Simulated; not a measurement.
**EuMg2Sb2**

The computed numbers are results of PBE, scalar-relativistic (collinear spin) in a plane-wave PAW code at 420 eV, Γ-centred 8×8×4 mesh, 0.05 eV Gaussian smearing; PAW files: the program's generated set soft_2.

```xyz
5
Lattice="4.7256 0.0000 0.0000 -2.3628 4.0925 0.0000 0.0000 0.0000 7.6717" Properties=species:S:1:pos:R:3 pbc="T T T"
Eu    0.0000    0.0000    0.0000
Mg    0.0000    2.7283    4.8433
Mg    2.3628    1.3642    2.8284
Sb    2.3628    1.3642    5.7570
Sb    0.0000    2.7283    1.9146
```

The chain of runs began from a cell as deposited in COD, expanded in volume.

Magnetic state: ferromagnetic, site spin moments Eu 6.87 μB.

The cell has space group P-3m1 (read at 0.01 Å). In it the stress is 0.00, 0.00, -0.01, 0.00, 0.00, 0.00 GPa and the largest force component 0.001 eV/Å. Each change below starts from this cell, without further relaxation. Stress is in GPa, positive in compression, in the order xx, yy, zz, yz, xz, xy; energies are counted from the cell above and are free energies with the smearing's entropy, which match forces and stress in a metal.

Q: What happens when atom 5 (Sb) is moved by 0.08 Å along z?

A: The energy changes by 16.1 meV per cell, and the force on it along the shift is -0.409 eV/Å (−F/u = 5.11 eV/Å²). Stress: 0.06, 0.06, 0.51, 0.00, 0.00, 0.00.
| atom | Fx (eV/Å) | Fy | Fz |
| --- | --- | --- | --- |
| Eu1 | 0.000 | 0.000 | 0.068 |
| Mg2 | 0.000 | 0.000 | 0.164 |
| Mg3 | 0.000 | 0.000 | 0.068 |
| Sb4 | 0.000 | 0.000 | 0.109 |
| Sb5 | 0.000 | 0.000 | -0.409 |
In a harmonic crystal the energy would rise by −½F·u = ½ × 5.11 × 0.08² eV = 16.3 meV, which matches.

Q: What happens when atom 3 (Mg) is moved by 0.02 Å along z?

A: The energy changes by 0.7 meV per cell, and the force on it along the shift is -0.076 eV/Å (−F/u = 3.79 eV/Å²). Stress: -0.03, -0.03, 0.07, 0.00, 0.00, 0.00.
```
atom  Fx (eV/Å)     Fy      Fz
 Eu1      0.000  0.000   0.023
 Mg2      0.000  0.000  -0.001
 Mg3      0.000  0.000  -0.076
 Sb4      0.000  0.000   0.036
 Sb5      0.000  0.000   0.018
```

Q: A single strain component, atoms carried along, gave the stress -0.37, -0.37, -1.42, 0.00, 0.00, 0.00. Which component, and about how large?

A: An engineering strain of 2 % in zz; the energy changes by 13.6 meV per cell.

Q: What stress follows from an engineering strain of 3 % in yz, atoms carried along?

A: 0.28, -0.22, 0.03, -0.92, 0.00, 0.00 GPa; the energy changes by 12.8 meV per cell.
```tsv
atom	Fx (eV/Å)	Fy	Fz
Eu1	0.000	0.000	0.000
Mg2	0.000	0.045	-0.002
Mg3	0.000	-0.045	0.002
Sb4	0.000	-0.025	-0.004
Sb5	0.000	0.025	0.004
```
The change of the stress over the strain gives a clamped-atom stiffness of about 31 GPa for this component.
In a harmonic crystal the energy would rise by V(½Cε² − σ₀ε), with σ₀ the stress of the unstrained cell, = 12.8 meV, which matches.

Q: All atoms and the cell are disturbed at random:
```
CELL_PARAMETERS angstrom
4.67330 0.06756 -0.06359
-2.27814 4.04884 0.01011
-0.10324 -0.04065 7.65727
ATOMIC_POSITIONS crystal
Eu 0.00549 0.00592 0.00242
Mg 0.32917 0.66064 0.62804
Mg 0.67310 0.34129 0.36727
Sb 0.66976 0.33016 0.74937
Sb 0.32248 0.66200 0.25291
```
Give the energy change, the stress and the forces.

A: 50.3 meV per cell; stress 1.35, 0.46, 0.81, 0.08, 1.05, -0.92 GPa.
| atom | Fx (eV/Å) | Fy | Fz |
| --- | --- | --- | --- |
| Eu1 | -0.040 | -0.095 | -0.124 |
| Mg2 | -0.054 | 0.082 | 0.155 |
| Mg3 | -0.024 | -0.213 | 0.091 |
| Sb4 | -0.026 | 0.005 | 0.052 |
| Sb5 | 0.145 | 0.220 | -0.173 |

Q: All atoms and the cell are disturbed at random:
```xyz
5
Lattice="4.7531 -0.0218 -0.0008 -2.3954 4.0576 -0.0395 -0.0013 -0.0749 7.6674" Properties=species:S:1:pos:R:3 pbc="T T T"
Eu   -0.0223   -0.0026    0.0292
Mg   -0.0291    2.6183    4.8100
Mg    2.3997    1.3742    2.8104
Sb    2.4045    1.2501    5.7422
Sb   -0.0401    2.6818    1.8623
```
Give the energy change, the stress and the forces.

A: 35.6 meV per cell; stress -0.03, 0.80, 0.04, 0.62, -0.21, 0.59 GPa.
```
atom  Fx (eV/Å)      Fy      Fz
 Eu1      0.063  -0.045  -0.155
 Mg2      0.195  -0.043  -0.002
 Mg3     -0.244  -0.167   0.040
 Sb4     -0.246   0.108  -0.014
 Sb5      0.233   0.146   0.130
```

Semilocal functionals without a Hubbard U often give a metal, as here, for f-electron compounds that are insulators. These numbers lack spin–orbit coupling. The run wasn't fully tested for a lower electronic state. Site moments are of spin, integrated over atomic spheres.

Run times: 7 timed runs behind this (inputs of 5 atoms) needed 14 to 89 s of wall time each (median 30 s), on 4 threads of Arm Neoverse V2. Launch command: `dft run input.yaml --threads 4 --pin off --max-ram 7168MiB --backend cpu --events-out ev --progress --plain --runs-dir out`. The hosts were shared, so the times are rough. The program was a development build.
